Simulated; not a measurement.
**Migration of Sb in AlN**

Method: DFT PBE, scalar-relativistic, plane waves, PAW. (420 eV cutoff, 2×2×2 k-mesh, shifted by half a step, Gaussian smearing of 0.02 eV, no spin polarisation)

Host crystal, relaxed:

```cif
data_structure
_symmetry_space_group_name_H-M 'P 1'
_symmetry_Int_Tables_number 1
_cell_length_a 3.1135
_cell_length_b 3.1135
_cell_length_c 3.1135
_cell_angle_alpha 60.000
_cell_angle_beta 60.000
_cell_angle_gamma 60.000
_cell_volume 21.34
loop_
_atom_site_label
_atom_site_type_symbol
_atom_site_fract_x
_atom_site_fract_y
_atom_site_fract_z
_atom_site_occupancy
Al1 Al 0.00000 0.00000 0.00000 1
N1 N 0.75000 0.75000 0.75000 1
```

In a supercell of 32 host sites, Sb trades places with a neighbouring N vacancy, moving 2.73 Å between the relaxed ends. Climbing-image nudged elastic band at fixed cell with images 0 (start) to 6 (end), the path measured over all atoms, converged to 0.05 eV/Å; the order of the saddle wasn't checked, and the small cell leaves errors of about a tenth of an eV.

Supercell rows in host cell vectors: 1 -3 1; 1 1 1; -3 1 1. Sb was set at (0.750, 0.750, 0.750) of the host cell.

At the relaxed start Sb has 3 Al at 2.38 Å, 1 Al at 2.44 Å, 2 N at 3.16 Å.

A cell with an odd number of electrons and no spin polarisation is a metal by construction and may be lower with spin. Spin-orbit coupling is left out, which matters for the bands and energies of heavy elements.

Question: How high is the barrier, and where does the atom pass?

Answer: 1.85 eV at image 3, where Sb has 1 Al at 2.48 Å, 4 Al at 2.62 Å, 2 N at 2.94 Å.

Cost: 1 run of about 10 core-minutes, on AMD EPYC 7B13 (Zen 3) (shared hosts).